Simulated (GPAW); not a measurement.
# In2Pt (Damiaoite) (Fm-3m) in GPAW: reference runs

Aim: a first look at In2Pt (Damiaoite) with PBE, on the cell as given.

Program: GPAW 26.7.0. These are calculated values, not measurements. Logs are shortened: lines on timing, memory, paths and dates and some standing lists are left out, and cuts for length are marked. The log counts tension as positive stress, the text compression.

## Step 1: The structure

The structure is cubic, space group Fm-3m (No. 225). Conventional cell: a = 6.364 Å, b = 6.364 Å, c = 6.364 Å, α = 90.00°, β = 90.00°, γ = 90.00°. Pt (site symmetry m-3m) is surrounded by 8 In at 2.76 Å. Around In (site symmetry -43m) lie 4 Pt at 2.76 Å.

## Step 2: Single point, PBE

The input, run.py:

```python
from ase import Atoms
from ase.dft.bandgap import bandgap
from ase.io import write
from ase.units import Bohr, GPa
from gpaw import GPAW, PW
from gpaw.elf import elf_from_dft_calculation

atoms = Atoms(['Pt', 'In', 'In'],
              cell=[[0.0, 3.182, 3.182],
                    [3.182, 0.0, 3.182],
                    [3.182, 3.182, 0.0]],
              scaled_positions=[[0.0, 0.0, 0.0],
                                [0.75, 0.75, 0.75],
                                [0.25, 0.25, 0.25]],
              pbc=True)

calc = GPAW(mode=PW(600),
            xc='PBE',
            kpts={'size': (7, 7, 7), 'gamma': True},
            occupations={'name': 'fermi-dirac', 'width': 0.05},
            nbands=35,
            convergence={'density': 1e-05, 'energy': 1e-05},
            maxiter=150,
            txt='gpaw.txt')
atoms.calc = calc
energy = atoms.get_potential_energy()
forces = atoms.get_forces()
stress = atoms.get_stress()
calc.write('gs.gpw')
write('result.traj', atoms)
print(f'Energy: {energy:.6f} eV')
print('Forces (eV/A):')
print(forces.round(4))
print('Stress (GPa):', (stress / GPa).round(3))
print('Fermi level:', round(calc.get_fermi_level(), 4), 'eV')
print(f'Gap: {bandgap(calc)[0]:.4f} eV, direct: {bandgap(calc, direct=True)[0]:.4f} eV')

# fields on the real-space grid
write('density.cube', atoms, data=calc.get_pseudo_density() * Bohr**3)
write('potential.cube', atoms, data=calc.get_electrostatic_potential())
write('elf.cube', atoms, data=elf_from_dft_calculation(calc).data)
```

Potentials or basis: GPAW PAW data sets (gpaw-data 1.2.1), pw.

The run is started by

```sh
OMP_NUM_THREADS=1 python run.py
```

gpaw.txt:

```text
__  _  _
 | _ |_)|_||  |
 |__||  | ||/\| - 26.7.0

Input parameters:
  mode=PW(ecut=600.0),
  convergence={'density': 1e-05, 'energy': 1e-05},
  kpts=MonkhorstPack(size=(7, 7, 7), gamma=True),
  maxiter=150,
  nbands=35,
  occupations=Occupations(name='fermi-dirac', width=0.05),
  xc=XC(name='PBE')

Diagonalizing LCAO Hamiltonian
Converting LCAO to pw mode

                      In

            In

       Pt

Atoms  # Å, Bohr magnetons
|   | symbol |        x |        y |        z |    initial magnetic moments |
|---|--------|----------|----------|----------|-----------------------------|
| 0 |     Pt | 0.000000 | 0.000000 | 0.000000 | ( 0.0000,  0.0000,  0.0000) |
| 1 |     In | 4.773000 | 4.773000 | 4.773000 | ( 0.0000,  0.0000,  0.0000) |
| 2 |     In | 1.591000 | 1.591000 | 1.591000 | ( 0.0000,  0.0000,  0.0000) |

Unit cell  # Å
| periodic |        x |        y |        z |  lengths |    angles |
|----------|----------|----------|----------|----------|-----------|
|      yes | 0.000000 | 3.182000 | 3.182000 | 4.500028 | 60.000000 |
|      yes | 3.182000 | 0.000000 | 3.182000 | 4.500028 | 60.000000 |
|      yes | 3.182000 | 3.182000 | 0.000000 | 4.500028 | 60.000000 |

Number of symmetries: 48
Symmetry operations  # r_c * U_cc + t_c -> r_c
|    | kind |            matrix            |
|----|------|------------------------------|
|  0 |  σ   |  1, 0, 0,  1, 0,-1,  1,-1, 0 |
|  1 |  C2  |  1, 0, 0,  1,-1, 0,  1, 0,-1 |
|  2 |  E   |  1, 0, 0,  0, 1, 0,  0, 0, 1 |
|  3 |  σ   |  1, 0, 0,  0, 0, 1,  0, 1, 0 |
|  4 |  C4  |  1, 0,-1,  1, 0, 0,  1,-1, 0 |
|  5 |  S6  |  1, 0,-1,  1,-1, 0,  1, 0, 0 |
|  6 |  σ   |  1, 0,-1,  0, 1,-1,  0, 0,-1 |
|  7 |  C3  |  1, 0,-1,  0, 0,-1,  0, 1,-1 |
|  8 |  S6  |  1,-1, 0,  1, 0, 0,  1, 0,-1 |
|  9 |  C4  |  1,-1, 0,  1, 0,-1,  1, 0, 0 |
| 10 |  C3  |  1,-1, 0,  0,-1, 1,  0,-1, 0 |
| 11 |  σ   |  1,-1, 0,  0,-1, 0,  0,-1, 1 |
| 12 |  σ   |  0, 1, 0,  1, 0, 0,  0, 0, 1 |
| 13 |  C4  |  0, 1, 0,  0, 1,-1, -1, 1, 0 |
| 14 |  C3  |  0, 1, 0,  0, 0, 1,  1, 0, 0 |
| 15 |  S6  |  0, 1, 0, -1, 1, 0,  0, 1,-1 |
| 16 |  C2  |  0, 1,-1,  1, 0,-1,  0, 0,-1 |
| 17 |  σ   |  0, 1,-1,  0, 1, 0, -1, 1, 0 |
| 18 |  S4  |  0, 1,-1,  0, 0,-1,  1, 0,-1 |
| 19 |  C4  |  0, 1,-1, -1, 1, 0,  0, 1, 0 |
| 20 |  C3  |  0, 0, 1,  1, 0, 0,  0, 1, 0 |
| 21 |  σ   |  0, 0, 1,  0, 1, 0,  1, 0, 0 |
| 22 |  S6  |  0, 0, 1,  0,-1, 1, -1, 0, 1 |
| 23 |  C4  |  0, 0, 1, -1, 0, 1,  0,-1, 1 |
| 24 |  S4  |  0, 0,-1,  1, 0,-1,  0, 1,-1 |
| 25 |  C3  |  0, 0,-1,  0, 1,-1,  1, 0,-1 |
| 26 |  C2  |  0, 0,-1,  0,-1, 0, -1, 0, 0 |
| 27 |  S6  |  0, 0,-1, -1, 0, 0,  0,-1, 0 |
| 28 |  S4  |  0,-1, 1,  1,-1, 0,  0,-1, 0 |
| 29 |  C4  |  0,-1, 1,  0, 0, 1, -1, 0, 1 |
| 30 |  C2  |  0,-1, 1,  0,-1, 0,  1,-1, 0 |
| 31 |  σ   |  0,-1, 1, -1, 0, 1,  0, 0, 1 |
| 32 |  C3  |  0,-1, 0,  1,-1, 0,  0,-1, 1 |
| 33 |  S6  |  0,-1, 0,  0, 0,-1, -1, 0, 0 |
| 34 |  S4  |  0,-1, 0,  0,-1, 1,  1,-1, 0 |
| 35 |  C2  |  0,-1, 0, -1, 0, 0,  0, 0,-1 |
| 36 |  C2  | -1, 1, 0,  0, 1, 0,  0, 1,-1 |
| 37 |  S6  | -1, 1, 0,  0, 1,-1,  0, 1, 0 |
| 38 |  S4  | -1, 1, 0, -1, 0, 1, -1, 0, 0 |
| 39 |  C3  | -1, 1, 0, -1, 0, 0, -1, 0, 1 |
| 40 |  S6  | -1, 0, 1,  0, 0, 1,  0,-1, 1 |
| 41 |  C2  | -1, 0, 1,  0,-1, 1,  0, 0, 1 |
| 42 |  C3  | -1, 0, 1, -1, 1, 0, -1, 0, 0 |
[... 59 lines left out ...]
    compensation charges:
      type: gauss
      rc: 0.41  # [Å]
      lmax: 2
    cutoffs:
      filter: 2.26  # [Å]
      core: 2.26  # [Å]
    projectors
    | kind |    occ | energy [eV] | rcut [Å] |
    |------|--------|-------------|----------|
    |   6s |  1.000 |      -5.628 |    1.307 |
    |   5p |  6.000 |     -56.051 |    1.371 |
    |   6p |  0.000 |      -0.845 |    1.371 |
    |   5d |  9.000 |      -6.153 |    1.307 |
    |    s |        |      21.583 |    1.307 |
    |    d |        |      21.058 |    1.307 |

    Using partial waves for Pt as LCAO basis

  In:
    name:    Indium
    Z:       49.0
    valence: 13
    core:    36
    charge:  0.0  # [|e|]
    compensation charges:
      type: gauss
      rc: 0.36  # [Å]
      lmax: 2
    cutoffs:
      filter: 2.09  # [Å]
      core: 2.48  # [Å]
    projectors
    | kind |    occ | energy [eV] | rcut [Å] |
    |------|--------|-------------|----------|
    |   5s |  2.000 |      -8.203 |    1.185 |
    |   5p |  1.000 |      -2.521 |    1.244 |
    |   4d | 10.000 |     -18.629 |    1.148 |
    |    s |        |      19.008 |    1.185 |
    |    p |        |      24.691 |    1.244 |
    |    d |        |       8.583 |    1.148 |

    Using partial waves for In as LCAO basis

Reference energy: -820326.202088  # eV

eigensolver:
  PPCG
  Converge bands: occupied
  niter=2

density mixing:
  MSR1-Mixer
  Pratt-step length: 0.05
  Maximum mixing coefficient: 0.75
  Old densities: 10
  SVD Regularization: 0.005
  Good broyden scale: 1.0
  Trust region scale: 1.0
  Backstep threshold: 4.0
  History deletion threshold: 6.0
  Fourier metric: weight=20.0, sigma=0.015

occupation numbers:
  Fermi-Dirac:
    width: 0.0500  # eV

poisson solver:
  ecut: 4800.0  # eV

xc functional:
  name: PBE with 2 nearest neighbor stencil

convergence criteria:
[... 6 lines left out ...]
|iter     | |      energy | eigst |  dens |
|---------|-|-------------|-------|-------|
|iter:   1| |  -13.723184 | +0.23 |       |
|iter:   2| |  -13.694328 | -1.89 | -1.32 |
|iter:   3| |  -13.377812 | -2.06 | -1.35 |
|iter:   4| |  -13.371879 | -3.38 | -1.95 |
|iter:   5| |  -13.372179 | -3.90 | -2.32 |
|iter:   6| |  -13.372289c| -4.91 | -2.98 |
|iter:   7| |  -13.372274c| -5.96 | -3.55 |
|iter:   8| |  -13.372275c| -7.08 | -4.14 |
|iter:   9| |  -13.372275c| -7.52c| -4.56 |
|iter:  10| |  -13.372275c| -8.54c| -5.65c|

Converged in 10 steps
Energy contributions relative to reference atoms: (reference = -820326.202088)

Energy contributions:
  Kinetic:          24.219683
  Coulomb:         -22.351812
  Zero:             -0.226630
  External:          0.000000
  Xc:              -15.006591
  Entropy:          -0.013850
  Spinorbit:         0.000000
  ----------------------------
  Free energy:     -13.379199
  Extrapolated:    -13.372275

dipole moment: (-21.789755, -21.789755, -21.789755)  # |e|*Ang

Fermi level: 8.334
Eigenvalues  # (at kpt = [0.000, 0.000, 0.000])
| band index |      eig [eV] | occ [0-2] |
|------------|---------------|-----------|
|          0 |       -44.341 |     2.000 |
|        ... |               |           |
|         11 |        -5.578 |     2.000 |
|         12 |        -5.578 |     2.000 |
|         13 |        -1.574 |     2.000 |
|         14 |         4.106 |     2.000 |
|         15 |         4.106 |     2.000 |
|         16 |         4.106 |     2.000 |
[... 8 lines left out ...]
|         25 |        13.136 |     0.000 |
|         26 |        14.178 |     0.000 |
|        ... |               |           |
|         34 |        26.315 |     0.000 |

No gap
No difference between direct/indirect transitions

Forces  # eV/Ang
|       x |        y |        z |
|---------|----------|----------|
| 0.00000 | -0.00000 | -0.00000 |  # Pt   0
| 0.00000 |  0.00000 |  0.00000 |  # In   1
| 0.00000 | -0.00000 |  0.00000 |  # In   2

Stress tensor  # eV/Ang^3
|         x |         y |         z |
|-----------|-----------|-----------|
| -0.031016 |  0.000000 |  0.000000 |
|  0.000000 | -0.031016 |  0.000000 |
|  0.000000 |  0.000000 | -0.031016 |

# Writing to gs.gpw (mode='')
```

stdout:

```text
Energy: -13.372275 eV
Forces (eV/A):
[[ 0. -0. -0.]
 [ 0.  0.  0.]
 [ 0. -0.  0.]]
Stress (GPa): [-4.969 -4.969 -4.969  0.     0.     0.   ]
Fermi level: 8.3339 eV
Gap: 0.0000 eV, direct: 0.0000 eV
```

It took 33 s on 1 thread of Arm Neoverse V2, shared host; peak memory 0.19 GiB.

Results:

| Item | Value |
| --- | --- |
| Free energy | -13.3792 eV |
| Pressure | 5.0 GPa |
| Band gap on the k mesh | none (metal or under the smearing width) |
